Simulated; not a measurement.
Crystal: LaC2.

```
CELL_PARAMETERS angstrom
-1.96700 1.96700 3.28600
1.96700 -1.96700 3.28600
1.96700 1.96700 -3.28600
ATOMIC_POSITIONS crystal
La 0.00000 0.00000 0.00000
C 0.59700 0.59700 0.00000
C 0.40300 0.40300 0.00000
```

Base run:

- Program: an electronic-structure code
- Functional: PBEsol
- Potentials or basis: built-in PAW
- Cutoff: 420 eV (not typed: the program's choice for these potentials)
- k mesh: 10 × 10 × 10
- Occupations: fermi-dirac, width 0.05 eV
- Spin: no spin polarisation

Its results: band gap on the k mesh none (metal or under the smearing width); pressure -1.1 GPa; largest force 1.296 eV/Å.

The run is repeated on the same cell with these changes: functional from PBEsol to BLYP. What comes out?

Band gap on the k mesh none (metal or under the smearing width); pressure 6.0 GPa; largest force 0.799 eV/Å.

BLYP binds less tightly than PBEsol, so the same cell stands under more pressure.

Caveats: spin-orbit coupling is left out, which moves the levels of the heavy elements; the PAW data sets come from PBE, with cores solved anew for the run's functional, which leaves a small shift of forces and pressure; forces of over 1 eV/Å show positions far from the minimum, so gaps and moduli don't describe the material at rest (some runs).

Wall time of the runs with 3 atoms in the input: PBEsol band structure, 1.5 s; BLYP band structure, 1.6 s. They ran on 2 threads of AMD EPYC 9R45 (Zen 5). The times give a sense of scale, and aren't a controlled comparison. The hosts were shared with other jobs. The program was a development build.
